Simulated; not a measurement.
Runs of the program on Te2Mo. The cell holds a slab with vacuum, 12 atoms: a = 3.561 Å, b = 3.561 Å, c = 38.990 Å, α = 90.00°, β = 90.00°, γ = 120.00°.

| task | level | U | cell | k mesh | hubbard projectors | double counting | points for each segment of the path | gap on the mesh (eV) | relaxed volume (Å³/atom) | largest force (eV/Å) |
| --- | --- | --- | --- | --- | --- | --- | --- | --- | --- | --- |
| single point | PBEsol+U | Mo d U = 3 eV | as given | 7 × 7 × 1 | ortho-atomic (the default) | fll (the default) | - | 1.12 | - | 0.23 |
| relaxation of cell and atoms | BLYP | - | relaxed | 7 × 7 × 1 | - | - | - | 1.17 | (b) | 0.01 |
| band structure | LDA | - | as given | 9 × 9 × 1 | - | - | 10 | 0.98 | - | 0.42 |
| single point | PBEsol+U | Mo d U = 4 eV | as given | 7 × 7 × 1 | ortho-atomic (the default) | fll (the default) | - | 1.12 | - | 0.25 |
| relaxation of cell and atoms | revPBE+D3(BJ) | - | relaxed | 9 × 9 × 1 | - | - | - | 0.63 | 31.36 | - |
| single point | PBEsol | - | as given | 7 × 7 × 1 | - | - | - | 1.09 | - | 0.18 |
| single point | PBEsol+U | Mo d U = 2 eV | as given | 7 × 7 × 1 | ortho-atomic (the default) | fll (the default) | - | 1.12 | - | (a) |

Alike in all rows: potentials or basis built-in PAW; no spin polarisation; cutoff (eV) 420; smearing fermi-dirac 0.05 eV.

Q: Fill in the values left out.

A: (a) 0.21; (b) 41.21.

Caveats: spin-orbit coupling is left out, which moves the levels of the heavy elements; the PAW data sets come from PBE, with cores solved anew for the run's functional, which leaves a small shift of forces and pressure; odd divisions of the mesh miss points on the zone boundary, where band edges often lie, so the gap on the mesh can be too wide (some runs); the U is typed as a test and isn't derived for this compound (some runs); the plane-wave basis is chosen anew once the cell has moved, so the energies of steps on either side of that aren't comparable (some runs); the volume moved by over 15 % (some runs); without dispersion, layers of such crystals drift apart on relaxing, which shifts levels and gaps (some runs).

A k mesh can miss the band edges, and the runs leave out spin-orbit coupling on Mo, Te.

Runs at the PBE level aren't shown here.

Wall times with 12 atoms in the input: PBEsol single point, 6.3 s; PBEsol+U single point (3 runs), 8.2 to 8.6 s each; LDA band structure, 52 s; revPBE+D3(BJ) cell relaxation, 1.7 min; BLYP cell relaxation, 3.6 min. They ran on 4 threads of Arm Neoverse V1 or Arm Neoverse V2. Launch command: `dft run input.yaml --threads 4 --pin off --max-ram 11264MiB --backend cpu --events-out ev --progress --plain --runs-dir out`. This isn't a like-for-like benchmark. The hosts were shared with other jobs. The program was a development build.
